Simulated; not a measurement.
# InGaP2: how settings move the results

An exercise on one series of results from a longer session: the logs are not shown, and one member is left open.

Computed with an electronic-structure code (DFT r2SCAN, scalar-relativistic, plane waves, PAW, unless a step's input says otherwise).

2 further runs of the same task are left out: 1 that didn't finish, 1 set aside as unsound or not needed. Runs told in other sessions of the task aren't counted.

## Starting point

The structure is trigonal, space group R3m (No. 160). Conventional cell: a = 4.055 Å, b = 4.055 Å, c = 19.903 Å, α = 90.00°, β = 90.00°, γ = 120.00°. Around In (site symmetry 3m) lie 4 P at 2.52 to 2.58 Å. Around Ga (site symmetry 3m) lie 4 P at 2.38 to 2.45 Å. P (site symmetry 3m) is surrounded by 1 Ga at 2.38 Å and 3 In at 2.52 Å. P (site symmetry 3m) is surrounded by 3 Ga at 2.45 Å and 1 In at 2.58 Å.

Coordinates:

```
In Ga P
1.0
     2.02737    1.17050    6.63434
    -2.02737    1.17050    6.63434
     0.00000   -2.34101    6.63434
In Ga P
1 1 2
Cartesian
  0.0000 0.0000 9.9564
  0.0000 0.0000 0.0044
  0.0000 0.0000 2.3799
  0.0000 0.0000 12.5381
```

The structure comes from the Materials Project (structure only); it is used as listed.

## The base input

Contents of input.yaml:

```yaml
crystal:
  lattice:
    - [2.0273717651, 1.1705036343, 6.6343427726]
    - [-2.0273717651, 1.1705036343, 6.6343427726]
    - [0.0, -2.3410072687, 6.6343427726]
  atoms:
    - { symbol: In, position: [0.500247, 0.500247, 0.500247] }
    - { symbol: Ga, position: [0.000219, 0.000219, 0.000219] }
    - { symbol: P, position: [0.119575, 0.119575, 0.119575] }
    - { symbol: P, position: [0.629958, 0.629958, 0.629958] }
basis:
  ecutwfc: 500
kpoints:
  mp_grid: { grid: [12, 12, 12] }
hamiltonian:
  xc: r2scan
scf:
  occupations: { method: gaussian, width: 0.02 }
output:
  forces: true
  stress: true
  eigenvalues: true
  populations: true
  write_density: true
  write_potential: true
  elf: true
  volumetric_format: npy
```

Its results, from an earlier run: -2730.5103 eV/atom at zero smearing, pressure -1.94 GPa, largest force 0.049 eV/Å, gap on the mesh 0.95 eV, in 7 SCF cycles and 3.8 min.

The first run:

Contents of input.yaml:

```yaml
crystal:
  lattice:
    - [2.0273717651, 1.1705036343, 6.6343427726]
    - [-2.0273717651, 1.1705036343, 6.6343427726]
    - [0.0, -2.3410072687, 6.6343427726]
  atoms:
    - { symbol: In, position: [0.500247, 0.500247, 0.500247] }
    - { symbol: Ga, position: [0.000219, 0.000219, 0.000219] }
    - { symbol: P, position: [0.119575, 0.119575, 0.119575] }
    - { symbol: P, position: [0.629958, 0.629958, 0.629958] }
basis:
  ecutwfc: 500
kpoints:
  mp_grid: { grid: [1, 1, 1] }
hamiltonian:
  xc: r2scan
scf:
  occupations: { method: gaussian, width: 0.02 }
output:
  forces: true
  stress: true
  eigenvalues: true
```

Command:

```
$ dft run input.yaml --threads 1 --pin off --max-ram 2560MiB --backend cpu --events-out ev --progress --plain --runs-dir out
```

Among the steps run: K-point mesh set to 1×1×1; K-point mesh set to 3×3×3; K-point mesh set to 6×6×6; K-point mesh set to 18×18×18.

One table of the session follows, with a row left open; its other results are not shown here.

| mesh | ΔE (meV/atom) | pressure (GPa) | largest change of a force component (eV/Å) | gap on the mesh (eV) |
| --- | --- | --- | --- | --- |
| 1×1×1 | 4268 | 19.49 | 3.078 | 0.759 |
| 3×3×3 | ? | ? | ? | ? |
| 6×6×6 | 3.04 | -1.94 | 0.002 | 0.946 |
| 12×12×12 | 0.02 | -1.94 | 0.000 | 0.946 |
| 18×18×18 | 0.00 | -1.94 | 0.000 | 0.946 |

Estimate the missing values for 3×3×3.

As computed: ΔE (meV/atom): 104; pressure (GPa): -1.48; largest change of a force component (eV/Å): 0.112; gap on the mesh (eV): 0.942. In the column «ΔE (meV/atom)» it lies between 6×6×6 (3.04) and 1×1×1 (4268).

Run times: 6 of the runs behind this (r2SCAN single point; inputs of 4 atoms) needed 9.4 s to 11 min of wall time each (median 35 s), on one thread of Intel Xeon at 2.5 GHz (Skylake/Cascade Lake) or virtual AMD Turin (Zen 5). The hosts were shared with other jobs. The program was a development build.
